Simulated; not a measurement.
Crystal: CrB2.

```
Cr B
1.0
     2.97000    0.00000    0.00000
    -1.48500    2.57210    0.00000
     0.00000    0.00000    3.07000
Cr B
1 2
Direct
  0.00000 0.00000 0.00000
  0.66667 0.33333 0.50000
  0.33333 0.66667 0.50000
```

```yaml
Program: an electronic-structure code
Task: relaxation of cell and atoms
Functional: PBE
Dispersion: D3(BJ)
Potentials_or_basis: built-in PAW
Cutoff: "420 eV (not typed: the program's choice for these potentials)"
k_mesh: 10 × 10 × 9
Occupations: fermi-dirac, width 0.05 eV
Spin: collinear spin, ferromagnetic start
Starting_moments: "[3.0, 0.0, 0.0] μB"
```

At the start: volume 7.82 Å³/atom.

Problem. Where does the relaxation end?

Solution. It ends after 7 steps and the volume is 7.44 Å³/atom (-4.8 %); space group P6/mmm (No. 191, to 0.05 Å); moment 0.96 μB per cell.

The path:
| step | energy change (eV) | largest force (eV/Å) | volume (Å³) |
| --- | --- | --- | --- |
| 1 | 0.0000 | 0.0000 | 23.45 |
| 2 | -0.0353 | 0.0000 | 22.83 |
| 3 | -0.0448 | 0.0000 | 22.31 |
| 4 | -0.0447 | 0.0000 | 22.33 |
| 5 | -0.0433 | 0.0000 | 22.33 |
| 6 | -0.0433 | 0.0000 | 22.32 |
| 7 | -0.0433 | 0.0000 | 22.32 |

Final structure:
```
Cr B
1.0
     2.93644    0.00000    0.00000
    -1.46822    2.54303    0.00000
     0.00000    0.00000    2.98881
Cr B
1 2
Cartesian
  0.0000 0.0000 0.0000
  1.4682 0.8477 1.4944
  0.0000 1.6954 1.4944
```

Caveat: the plane-wave basis is chosen anew once the cell has moved, so the energies of steps on either side of that aren't comparable; a cell with one magnetic atom can't hold antiferromagnetic order, which such compounds often take; pairwise dispersion overbinds metals, which lowers pressure and volume.

Timing: the PBE+D3(BJ) cell relaxation behind this (3 atoms in its input) needed 6.2 s on 2 threads of AMD EPYC 9R45 (Zen 5), with a peak memory of 0.4 GiB. Launch command: `dft run input.yaml --threads 2 --pin off --max-ram 5632MiB --backend cpu --events-out ev --progress --plain --runs-dir out`. The host was shared with other jobs. The program was a development build.
